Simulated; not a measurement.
# YSe under changes of volume

One of the cells (23.186 Å³/atom); the others are scaled copies at fixed shape and fractional positions:

```
Y Se
1.0
     0.00000    2.85150    2.85150
     2.85150    0.00000    2.85150
     2.85150    2.85150    0.00000
Y Se
1 1
Direct
  0.50000 0.50000 0.50000
  0.00000 0.00000 0.00000
```

- Program: an electronic-structure code
- Functional: LDA
- Potentials or basis: built-in PAW
- Cutoff: 420 eV (not typed: the program's choice for these potentials)
- k mesh: 8 × 8 × 8
- Occupations: fermi-dirac, width 0.01 eV
- Spin: spin-orbit coupling, no magnetisation
- Hubbard terms: Y d U = 4.5 eV

```tsv
volume (Å³/atom)	energy over the lowest point (meV/atom)	pressure (GPa)
21.795	25.52	5.6
22.258	12.12	3.7
22.722	?	?
23.186	0.00	0.6
23.649	0.21	-0.7
24.113	3.99	-1.9
24.577	10.93	-2.9
```

Problem. What does the run at 22.722 Å³/atom give?

Solution. Energy over the lowest point 3.80 meV/atom; pressure 2.1 GPa.

Worked out: A Birch-Murnaghan fit of order 3 (a polynomial in V^(-2/3)) to the other rows has its minimum at 23.39 Å³/atom with B0 = V·E''(V) = 66 GPa and B' = 5.0. It gives 3.79 meV/atom at 22.722 Å³/atom, against the run's 3.80, and -dE/dV = 2.1 GPa, against 2.1.

Energies are extrapolated to zero smearing.

Caveats: U without spin polarisation on a metal has little footing; the PAW data sets come from PBE, with cores solved anew for the run's functional, which leaves a small shift of forces and pressure.

Cost: 7 timed runs behind this (LDA+U single point with spin-orbit coupling; inputs of 2 atoms) needed 12 to 22 s of wall time each (median 15 s), on one thread of Arm Neoverse V1. Launch command: `dft run input.yaml --threads 1 --pin off --max-ram 2560MiB --backend cpu --events-out ev --progress --plain --runs-dir out`. The hosts were shared with other jobs. The program was a development build.
